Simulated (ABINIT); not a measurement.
TiAu, 4 atoms in the cell. Symmetry: Pmma, No. 51, orthorhombic system. The conventional cell has a = 4.615 Å, b = 2.955 Å, c = 4.948 Å, α = 90.00°, β = 90.00°, γ = 90.00°. Around Au (site symmetry mm2) lie 8 Ti at 2.83 to 2.90 Å and 4 Au at 2.89 to 2.96 Å. Ti (site symmetry mm2) is surrounded by 8 Au at 2.83 to 2.90 Å and 4 Ti at 2.91 to 2.96 Å. The cell is a database's computed one.

```yaml
Program: ABINIT 10.8.3 (patched build)
Task: positron lifetime
Functional: LDA
Potentials_or_basis: JTH PAW LDA v2.0
Cutoff: 408 eV
k_mesh: 4 × 6 × 4
Occupations: cold (ABINIT), width 0.136 eV
Spin: no spin polarisation
Electron-positron_correlation: Boronski-Nieminen GGA
Fine-grid_cutoff: 816.342 eV
```

Potentials or basis: JTH PAW LDA v2.0.

The run is started by

```console
$ abinit run.abi > log 2>&1
```

Hardware: 1 thread of Arm Neoverse V2, with other jobs on the host.

How long does it take, and how much memory?

Wall time 94 s on 1 thread of Arm Neoverse V2, on a shared host, peak memory 0.11 GiB. Counts: scf iterations 36, mpi ranks 1, k points 36, bands 28, plane waves 1278.
